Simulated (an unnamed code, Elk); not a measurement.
**unnamed-code LAPW against Elk on GaIr**

```
Ga Ir
1.0
     3.00400    0.00000    0.00000
     0.00000    3.00400    0.00000
     0.00000    0.00000    3.00400
Ga Ir
1 1
Direct
  0.00000 0.00000 0.00000
  0.50000 0.50000 0.50000
```

Atom numbers follow the list: Ga1, Ir2.

The geometry is COD entry 1523837, unchecked; take it as a test cell.

No spin–orbit coupling, which matters for the heavy atoms here.

Levels of theory: DFT, PBE, all-electron LAPW, scalar-relativistic (unnamed code); DFT, PBE, all-electron APW+lo, Dirac cores, scalar-relativistic bands (Elk 11.2.3 with local patches).

For LAPW: a Γ-centred 12×12×12 k mesh, Fermi–Dirac smearing of 0.05 eV, basis error target 0.25 meV/atom, no spin polarisation. Elk uses a Γ-centred 11×11×11 k mesh, Fermi–Dirac smearing of 0.0544 eV, R·Kmax = 8 on the mean sphere radius, lmax = 10.

Levels are in eV from the Fermi level of each run, named by the unnamed code's filling and matched by band index.

```csv
quantity,unnamed code,Elk,difference
"third level below zero at M (0.500, 0.500, 0.000)",-2.728,-2.745,-0.017
"highest filled level at M (0.500, 0.500, 0.000)",-0.218,-0.229,-0.011
"lowest empty level at M (0.500, 0.500, 0.000)",2.893,2.868,-0.025
"third level below zero at Γ (0.000, 0.000, 0.000)",-1.532,-1.547,-0.015
"lowest empty level at Γ (0.000, 0.000, 0.000)",3.770,3.739,-0.031
"third level below zero at R (0.500, 0.500, 0.500)",-1.711,-1.754,-0.043
"highest filled level at R (0.500, 0.500, 0.500)",-0.111,-0.124,-0.013
"lowest empty level at R (0.500, 0.500, 0.500)",3.434,3.402,-0.032
```

Task: How closely do the listed levels (all under 8 eV) agree, and where least?

Result: On average within 23 meV; the largest difference is 43 meV, for the third level below zero at R (0.500, 0.500, 0.500). Mesh, smearing or basis can differ between the runs, so the differences give a measure of numerical error and don't rank the programs.

Wall-clock with 2 atoms in the input: unnamed code, 37 s, on one thread (processor not recorded). Time covers all that its run computed. The unnamed code was a development build.
